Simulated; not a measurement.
Set up this calculation, as the native input.

```yaml
Task: single point
Functional: PBE
Potentials_or_basis: built-in PAW
Cutoff: "420 eV (not typed: the program's choice for these potentials)"
k_mesh: 6 × 6 × 6
Occupations: fermi-dirac, width 0.05 eV
Spin: no spin polarisation
```

The system is ScIn3.

```
CELL_PARAMETERS angstrom
4.46000 0.00000 0.00000
0.00000 4.46000 0.00000
0.00000 0.00000 4.46000
ATOMIC_POSITIONS crystal
In 0.50000 0.50000 0.00000
In 0.50000 0.00000 0.50000
In 0.00000 0.50000 0.50000
Sc 0.00000 0.00000 0.00000
```

One way to write it, as run:

input.yaml

```yaml
crystal:
  lattice:
    - [4.46, 0.0, 0.0]
    - [0.0, 4.46, 0.0]
    - [0.0, 0.0, 4.46]
  atoms:
    - { symbol: In, position: [0.5, 0.5, 0.0] }
    - { symbol: In, position: [0.5, 0.0, 0.5] }
    - { symbol: In, position: [0.0, 0.5, 0.5] }
    - { symbol: Sc, position: [0.0, 0.0, 0.0] }
hamiltonian:
  xc: pbe
  pseudopotentials: { kind: paw }
kpoints:
  mp_grid: { grid: [6, 6, 6] }
scf:
  occupations: { method: fermi_dirac, width: 0.05 }
output:
  forces: true
  stress: true
  eigenvalues: true
```

Potentials or basis: built-in PAW.

The run is started by

```console
$ dft run input.yaml --threads 2 --pin off --max-ram 5120MiB --backend cpu --events-out ev --progress --plain --runs-dir out
```

Results of the run:

- Pressure: 3.4 GPa
- Band gap on the k mesh: none (metal or under the smearing width)

Run time: 1.2 s on 2 threads of Arm Neoverse V2, on a shared host, peak memory 0.37 GiB.
